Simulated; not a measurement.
Cell and atoms are relaxed with the symmetry kept. Start:

```
In Ag
1.0
     1.52369    0.87970   11.97483
    -1.52369    0.87970   11.97483
     0.00000   -1.75941   11.97483
In Ag
1 4
Direct
  0.00000 0.00000 0.00000
  0.59734 0.59734 0.59734
  0.19945 0.19945 0.19945
  0.80055 0.80055 0.80055
  0.40266 0.40266 0.40266
```

Computed with DFT PBE, scalar-relativistic, plane waves, PAW.

Settings: cutoff 420 eV, Γ-centred mesh 12×12×12 on the computed 5-atom cell, Gaussian smearing of 0.10 eV; no spin polarisation.

Question: What does it relax to?

Answer: The volume drops by 0.06 Å³/atom to 19.20 Å³/atom, and the energy falls by 0.5 meV/atom. Final structure:
Space group R-3m:H (No. 166). a = 3.053 Å, b = 3.053 Å, c = 35.688 Å, α = 90.00°, β = 90.00°, γ = 120.00°
```tsv
atom	site	symmetry	x	y	z
In	3a	-3m	0.0000	0.0000	0.0000
Ag	6c	3m	0.6667	0.3333	0.9306
Ag	6c	3m	0.3333	0.6667	0.8657
```

Course of the relaxation (steps run on the plane waves of an earlier cell, and the basis is chosen afresh near the end, so energy and pressure can step there; trial steps that raised the energy were taken back; energies are free energies):

| step | E − E_final (meV/atom) | largest force component (eV/Å) | P (GPa) | V (Å³/atom) |
| --- | --- | --- | --- | --- |
| 1 | 0.5 | 0.091 | -0.25 | 19.26 |
| 2 | 0.1 | 0.061 | 0.20 | 19.16 |
| 3 | 0.0 | 0.001 | -0.02 | 19.21 |
| 4 | 0.0 | 0.001 | 0.00 | 19.20 |
| 5 | 0.0 | 0.001 | 0.00 | 19.20 |

Cost: 1 run of about 4.1 core-minutes, on Arm Neoverse V2 (shared hosts).